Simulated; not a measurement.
Crystal: SnS.

```
Sn S
1.0
     0.00000    3.26514    3.26514
     3.26514    0.00000    3.26514
     3.26514    3.26514    0.00000
Sn S
1 1
Direct
  0.00000 0.00000 0.00000
  0.25000 0.25000 0.25000
```

Measurements of this composition are mostly on another form, of space group No. 62.

| Quantity | Value |
| --- | --- |
| Program | unnamed code |
| Task | single point |
| Functional | PBE |
| Potentials or basis | all-electron LAPW, scalar-relativistic |
| Cutoff | 191 eV (chosen from the basis error) |
| Basis error allowed | 0.001 eV/atom |
| k mesh | 7 × 7 × 7 |
| Occupations | fermi-dirac, width 0.05 eV |
| Spin | no spin polarisation |

On this cell: pressure -0.1 GPa; largest force zero by symmetry; band gap on the k mesh 0.40 eV, indirect (least direct gap 0.81 eV).

The same run follows on a disturbed copy (atoms moved at random, drawn with an rms of 0.05 Å):

```
CELL_PARAMETERS angstrom
0.00000 3.26514 3.26514
3.26514 0.00000 3.26514
3.26514 3.26514 0.00000
ATOMIC_POSITIONS crystal
Sn 0.99298 0.00172 0.99972
S 0.26190 0.24766 0.25069
```

Q: What does the disturbed cell give?

A: The energy moves by +3.4 meV/atom; pressure 0.0 GPa; largest force 0.166 eV/Å; band gap on the k mesh 0.35 eV, indirect (least direct gap 0.80 eV).

Forces on the atoms (eV/Å):
```
Sn  -0.029  0.131  0.098
S    0.029 -0.131 -0.098
```

Stress tensor (GPa, compression positive):
```
-0.02 -0.26 -0.35
-0.26 -0.03  0.05
-0.35  0.05 -0.02
```

Caveats: spin-orbit coupling is left out, which moves the levels of the heavy elements; an odd mesh through Γ misses points on the zone boundary, where band edges often lie.

Of two timed runs behind this (PBE single point; inputs of 2 atoms), the shorter needed 9.2 s of wall time and the longer 68 s, on one thread of Arm Neoverse V1. Launch command: `dft run input.yaml --threads 1 --pin off --max-ram 3072MiB --backend cpu --events-out ev --progress --plain --runs-dir out`. The hosts were shared with other jobs. The program was a development build.
